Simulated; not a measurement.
Relaxed bulk Sn$_{2}$Pt, space group Fm-3m (No. 225):

```yaml
crystal:
  lattice:
    - [0.00000, 3.27675, 3.27675]
    - [3.27675, 0.00000, 3.27675]
    - [3.27675, 3.27675, 0.00000]
  atoms:
    - { symbol: Sn, position: [0.25000, 0.25000, 0.25000] }
    - { symbol: Sn, position: [0.75000, 0.75000, 0.75000] }
    - { symbol: Pt, position: [0.00000, 0.00000, 0.00000] }
```

Miller indices refer to the conventional cell of Fm-3m (No. 225), a = 6.553 Å, b = 6.553 Å, c = 6.553 Å, α = 90.00°, β = 90.00°, γ = 90.00°.

The (111) slab of 9 planes, 9.5 Å thick with 15 Å of vacuum as cut; outer planes Sn (top) and Sn (bottom).

All numbers below come from an electronic-structure code, DFT PBE, scalar-relativistic, plane waves, PAW. Cutoff 420 eV; k points 9×9×1 on the computed 9-atom cell (Γ-centred); Gaussian smearing, width 0.10 eV; no spin polarisation. A dipole correction removes the field between periodic images along c.

The slab's inner planes relax by over 3 % too, so it holds no bulk-like region.

With the atoms at the bulk's places:

```yaml
Surface_energy_mean_of_both_faces: 0.51 J/m²
Work_function: 4.11 eV
```

(1) What changes when all atoms relax?

With no bulk-like middle, the error of these values can't be bounded. Other terminations of this plane can be more stable.

Spin-orbit coupling is left out, which matters for the bands of heavy elements.

Results:

(1) The energy falls by 0.037 J/m² a face, and the largest move is 0.13 Å.

```
Surface energy (mean of both faces) : 0.47 J/m²
Work function                       : 4.12 eV
```

```
plane (bottom to top)  atoms  spacing to next, bulk (Å)  relaxed (Å)  change (%)
                    1     Sn                      0.946        1.057       +11.8
                    2     Pt                      0.946        0.782       -17.4
                    3     Sn                      1.892        1.953        +3.2
                    4     Sn                      0.946        0.921        -2.6
                    5     Pt                      0.946        0.921        -2.6
                    6     Sn                      1.892        1.953        +3.2
                    7     Sn                      0.946        0.782       -17.4
                    8     Pt                      0.946        1.057       +11.8
                    9     Sn
```

γ = (E_slab − N·E_bulk)/2A = 1.099 eV / (2 × 18.60 Å²) = 29.6 meV/Å² = 0.47 J/m², with N = 9 atoms. The cut crosses 2 bonds a cell (neighbours within 10 % of the shortest distances), so each costs 0.55 eV on this count. The top two spacings change in opposite senses (+11.8 and -17.4 %).

The large alternating change in the outer spacings is mainly a sinking of Pt, not an outward shift of the surface Sn. Summed from the middle plane, the spacings leave the outermost Sn almost at its bulk height, while the Pt beneath it accounts for the largest move, 0.13 Å. The cut removes this Pt atom's Sn neighbour on the vacuum side, and the atom probably moves inward to strengthen its remaining Pt–Sn bonds, including the one to the next Sn–Pt–Sn trilayer.

The modest surface energy fits a cleavage between adjacent Sn planes, which keeps the trilayers whole and severs few Pt–Sn bonds. The work function is much closer to that of tin than of platinum, as expected for a Sn-covered face. It hardly responds to the Pt displacement, which suggests that metallic screening leaves little net change in the surface dipole. The 0.55 eV per bond is not a pure Pt–Sn bond energy, since the longer Sn–Sn contacts across the cut also contribute.

Wall times, where recorded: PBE single point (2 runs, 3 to 9 atoms), 12 to 54 s each; PBE cell relaxation (3 atoms), 76 s; PBE relaxation (9 atoms), 2.8 min. They ran on 4 threads of Intel Xeon at 2.5 GHz (Skylake/Cascade Lake). Launch command: `dft run input.yaml --threads 4 --pin off --max-ram 10240MiB --backend cpu --events-out ev --progress --plain --runs-dir out`. This isn't a like-for-like benchmark. The hosts were shared, so the times are rough. The program was a development build.
